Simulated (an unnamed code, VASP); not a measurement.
## GaP in VASP and in the unnamed code

```xyz
2
Lattice="0.0000 2.7252 2.7252 2.7252 0.0000 2.7252 2.7252 2.7252 0.0000" Properties=species:S:1:pos:R:3 pbc="T T T"
Ga    0.0000    0.0000    0.0000
P     4.0879    4.0879    4.0879
```

Alike in both runs: functional r2SCAN; k mesh 8 × 8 × 8; occupations gaussian, width 0.02 eV; no spin polarisation.

The unnamed code relaxed the structure, and its values are those at the end. VASP's run is a single point on that final structure, the one shown.

|  | VASP | unnamed code |
| --- | --- | --- |
| version | VASP 6.6.1 | unnamed code |
| potentials or method | VASP PAW PBE potentials, release 64 (Ga_d, P) | scalar-relativistic, plane waves, PAW |
| plane-wave cutoff (eV) | 520 | 500 |
| valence electrons in the cell | 18 | 18 |

The unnamed code gave:

| Property | Result |
| --- | --- |
| gap on the k mesh at the Fermi level (eV) | 1.89 |
| least direct gap on the mesh (eV) | 2.37 |
| pressure (GPa) | 0.0 |

Question: What did VASP give for the same quantities?

Answer: gap on the k mesh at the Fermi level (eV): 1.90; least direct gap on the mesh (eV): 2.34; pressure (GPa): 0.0.

Caveats: the PAW data sets were made with another functional, which shifts forces and pressure a little (VASP). r2SCAN opens gaps a little over a GGA but as a rule still falls short of measured ones. A k mesh can miss the band edges.
